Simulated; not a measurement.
# What moves the field gradients of Li₈PbO₆?

Cell of run 1: an entry of the Crystallography Open Database (COD), atoms as given.

```cif
data_Li8PbO6
_symmetry_space_group_name_H-M 'R-3:H'
_symmetry_Int_Tables_number 148
_cell_length_a 5.5430
_cell_length_b 5.5430
_cell_length_c 15.6300
_cell_angle_alpha 90.000
_cell_angle_beta 90.000
_cell_angle_gamma 120.000
loop_
_atom_site_label
_atom_site_type_symbol
_atom_site_symmetry_multiplicity
_atom_site_Wyckoff_symbol
_atom_site_fract_x
_atom_site_fract_y
_atom_site_fract_z
Li1 Li 6 c 0.0000 0.0000 0.6494
Li3 Li 18 f 0.3503 0.3107 0.5468
Pb Pb 3 a 0.0000 0.0000 0.0000
O O 18 f 0.6603 0.6797 0.5832
```

One atom of each set is listed; the run and its k-mesh use a cell of 15 atoms with edges of 6.11, 6.11, 6.11 Å.

Relaxed positions (PBE, cell held):

Li1 (0.0000, 0.0000, 0.6512)
Li3 (0.3531, 0.3165, 0.5455)
Pb (0.0000, 0.0000, 0.0000)
O (0.6603, 0.6806, 0.5823)

All runs are DFT with the program (plane waves and PAW, scalar-relativistic unless spin–orbit coupling is named, Γ-centred meshes, Fermi–Dirac smearing where given) in this cell.

Run 1: PBE, atoms as given; 420 eV, 5×5×5 k-points, smearing 0.02 eV.
Run 2: PBE, atoms relaxed; 420 eV, 5×5×5 k-points, smearing 0.02 eV.
Run 3: r2SCAN, at the relaxed atoms; 500 eV, 5×5×5 k-points, smearing 0.02 eV.
Run 4: PBE with spin–orbit coupling, at the relaxed atoms; 420 eV, 5×5×5 k-points, smearing 0.02 eV.

| run | Li3 V_zz (η) | Pb V_zz (η) | O V_zz (η) |
| --- | --- | --- | --- |
| 1 | -0.12 (0.76) | -3.07 (0.00) | 6.50 (0.12) |
| 2 | ? | ? | ? |
| 3 | -0.100 (0.81) | -3.90 (0.00) | 6.75 (0.11) |
| 4 | -0.093 (0.78) | -3.74 (0.00) | 6.78 (0.10) |

V_zz in 10²¹ V/m²; 3 of the 4 sets of like atoms are followed.

(1) Estimate the row of run 2.

## Answers

(1) Li3: -0.094 (0.79); Pb: -3.88 (0.00); O: 6.64 (0.11). It lies nearest to run 3, from whose tensors on these sites it differs by 0.11 at most (largest principal value of the difference, on O). Taken one at a time, the positions of the atoms (as given or relaxed) move the tensors on these sites by up to 0.81 (largest principal value of the change, on Pb), spin–orbit coupling by 0.14 (O), the functional (r2SCAN with its higher cutoff) by 0.11 (O).

With these PAW files V_zz is typically within 2 to 3 % of all-electron values, but misses above 10 % occur on Li. In run 1 the atoms aren't at the calculated equilibrium (largest force 0.26 eV/Å).

Cost: 4 timed runs behind this (inputs of 15 atoms) took 14 to 94 s of wall time each, on one thread of Intel Xeon Platinum 8488C (Sapphire Rapids). Launch command: `dft run input.yaml --threads 1 --pin off --max-ram 2560MiB --backend cpu --events-out ev --progress --plain --runs-dir out`. The hosts were shared, and the program was a development build.
